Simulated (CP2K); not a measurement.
## EuMg2Sb2: single point with PBE

Crystal: EuMg2Sb2.

```
CELL_PARAMETERS angstrom
4.69500 0.00000 0.00000
-2.34750 4.06599 0.00000
0.00000 0.00000 7.72400
ATOMIC_POSITIONS crystal
Eu 0.00209 0.98828 0.00635
Sb 0.32604 0.66649 0.25325
Sb 0.65013 0.32276 0.75139
Mg 0.66092 0.32918 0.36910
Mg 0.34146 0.67465 0.63109
```

The cell isn't the ideal one: atoms moved at random, drawn with an rms of 0.05 Å.

```
Program                             : CP2K 2026.2
Task                                : single point
Functional                          : PBE
Potentials or basis                 : GTH_POTENTIALS Eu GTH-PBE-q17; POTENTIAL_UZH Sb GTH-PBE-q5, Mg GTH-PBE-q10; DZVP-MOLOPT-SR-GTH, DZVP-MOLOPT-PBE-GTH basis
Density cutoff                      : 19048 eV
k mesh                              : 7 × 7 × 4
Occupations                         : fermi-dirac, width 0.05 eV
Spin                                : collinear spin, ferromagnetic start
Starting moments                    : [7.0, 0.0, 0.0, 0.0, 0.0] μB
SCF solver                          : diagonalisation with k points
Quickstep method                    : GPW
EPS_DEFAULT                         : 1.0E-10
EPS_SCF                             : 1.0E-6
MAX_SCF                             : 150
SCF_GUESS                           : ATOMIC
k points reduced by the point group : yes
Mesh centred on Gamma               : yes
CHOLESKY                            : OFF
EPS_EIGVAL                          : 1.0E-7
MIXING METHOD                       : PULAY_MIXING
MIXING ALPHA                        : 0.4
NBUFFER                             : 6
NGRIDS                              : 4
Basis sets                          : Eu DZVP-MOLOPT-SR-GTH-q17, Sb DZVP-MOLOPT-PBE-GTH-q5, Mg DZVP-MOLOPT-PBE-GTH-q10
Potentials                          : Eu GTH-PBE-q17 of GTH_POTENTIALS, Sb GTH-PBE-q5 of POTENTIAL_UZH, Mg GTH-PBE-q10 of POTENTIAL_UZH
MULTIPLICITY of the start           : 8
ADDED_MOS                           : [21, 28]
MPI ranks                           : 4
REL_CUTOFF (Ry)                     : 60 Ry
MIXING BETA (1/bohr)                : 1.5 1/bohr
CUTOFF of the grids                 : 1400 Ry
```

- Pressure: 2.1 GPa
- Net moment: 7.00 μB per cell
- Absolute moment: 7.22 μB per cell
- Site moments: Eu +7.08; Sb -0.02, -0.03; Mg -0.02 μB
- Mulliken charges: Eu +0.41; Sb -0.54; Mg +0.33, +0.34 e
- Hirshfeld charges: Eu +0.26; Sb -0.30, -0.32; Mg +0.18 e

Stress tensor (GPa, compression positive):
```
 1.95 -0.20  0.12
-0.20  2.48  0.10
 0.12  0.10  1.79
```

Wall time 2.4 min on 4 MPI ranks on Arm Neoverse V2 (shared host).

Caveat: Mulliken charges move with the basis; the magnetic or orbital state may not be the lowest; the basis of atomic orbitals isn't converged, which shifts pressures, moduli and gaps; a cell with one magnetic atom can't hold antiferromagnetic order, which such compounds often take. The state reached can hang on the start; a lower one may exist.
